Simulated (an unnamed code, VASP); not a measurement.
# GeSe: VASP beside the unnamed code

```
CELL_PARAMETERS angstrom
10.79000 0.00000 0.00000
0.00000 3.82000 0.00000
0.00000 0.00000 4.38000
ATOMIC_POSITIONS crystal
Se 0.14800 0.25000 0.50300
Se 0.64800 0.25000 0.99700
Se 0.35200 0.75000 0.00300
Se 0.85200 0.75000 0.49700
Ge 0.87900 0.25000 0.10600
Ge 0.37900 0.25000 0.39400
Ge 0.62100 0.75000 0.60600
Ge 0.12100 0.75000 0.89400
```

Alike in both runs: task band structure; functional PBEsol; k mesh 3 × 7 × 6; occupations fermi-dirac, width 0.05 eV; no spin polarisation.

|  | VASP | unnamed code |
| --- | --- | --- |
| version | VASP 6.6.1 | unnamed code |
| potentials or method | VASP PAW PBE potentials, release 64 (Se, Ge_d) | unnamed-code PAW |
| plane-wave cutoff (eV) | 520 | 420 |
| valence electrons in the cell | 80 | 120 |

```tsv
	VASP	unnamed code	unnamed code less VASP
gap on the k mesh at the Fermi level (eV)	0.57	0.58	+0.009
least direct gap on the mesh (eV)	0.67	0.68	+0.011
gap along the band path (eV)	0.57	0.60	+0.026
pressure (GPa)	0.0	-0.1	-0.10
largest component of the traceless stress (GPa)	0.64	0.63	-0.011
rms of the force components (eV/Å)	0.104	0.097	-0.0068
```

Atom by atom the forces differ by 0.011 eV/Å (rms over components). The two sets of potentials don't hold the same shells in valence.

Caveats: the PAW data sets were made with another functional, which shifts forces and pressure a little (VASP); the PAW data sets come from PBE, with cores solved anew for the run's functional, which leaves a small shift of forces and pressure (unnamed code).

Time and hardware:

|  | VASP | unnamed code |
| --- | --- | --- |
| wall time | not given | 21 s |
| run on | 1 core | 4 threads |
| processor | Intel Xeon Platinum 8488C (Sapphire Rapids) | Intel Xeon at 2.7 GHz |
| launch command | `mpirun -np 1 vasp_std > vasp.out` | `dft run input.yaml --threads 4 --pin off --max-ram 11264MiB --backend cpu --events-out ev --progress --plain --runs-dir out` |

Each run was timed once on a host shared with other jobs, which can slow it. A time includes anything else that the run computed. The unnamed code was a development build. These times show the scale of the cost.
